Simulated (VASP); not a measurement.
Crystal: TiPd.

```
CELL_PARAMETERS angstrom
2.81471 0.00000 0.00000
0.00000 2.81471 0.00000
0.00000 0.00000 3.86576
ATOMIC_POSITIONS crystal
Pd 0.50000 0.50000 0.50000
Ti 0.00000 0.00000 0.00000
```

The cell comes from a database or a generator and needn't be the stable form of this composition.

* Program: VASP 6.6.1
* Task: relaxation of cell and atoms
* Functional: RPBE
* Potentials or basis: VASP PAW PBE potentials, release 64 (Pd, Ti_sv)
* Cutoff: 600 eV
* k mesh: 9 × 9 × 7
* Occupations: fermi-dirac, width 0.05 eV
* Spin: no spin polarisation

At the start: pressure 6.9 GPa; volume 15.31 Å³/atom.

Problem. How do energy, volume and symmetry change on relaxing?

Solution. Over 6 steps the energy falls by 14.7 meV/atom and the volume is 16.00 Å³/atom (+4.5 %); space group P4/mmm (No. 123, to 0.05 Å).

The path:
```tsv
step	energy change (eV)	largest force (eV/Å)	pressure (GPa)	volume (Å³)
1	0.0000	0.0000	6.87	30.63
2	0.0054	0.0000	-6.35	33.63
3	-0.0283	0.0000	-0.10	32.01
4	-0.0283	0.0000	0.03	31.98
5	-0.0291	0.0000	0.06	31.99
6	-0.0294	0.0000	0.08	31.99
```

Final structure:
```yaml
crystal:
  lattice:
    - [2.86901, 0.00000, 0.00000]
    - [0.00000, 2.86901, 0.00000]
    - [0.00000, 0.00000, 3.88699]
  atoms:
    - { symbol: Pd, position: [0.50000, 0.50000, 0.50000] }
    - { symbol: Ti, position: [0.00000, 0.00000, 0.00000] }
```

Caveat: the PAW data sets were made with another functional, which shifts forces and pressure a little.

Run time: the RPBE cell relaxation behind this (2 atoms in its input) took 47 s on one MPI rank of Intel Xeon 6975P-C (Granite Rapids). Command: `mpirun -np 1 vasp_std > vasp.out`. The host was shared, so the time is rough.
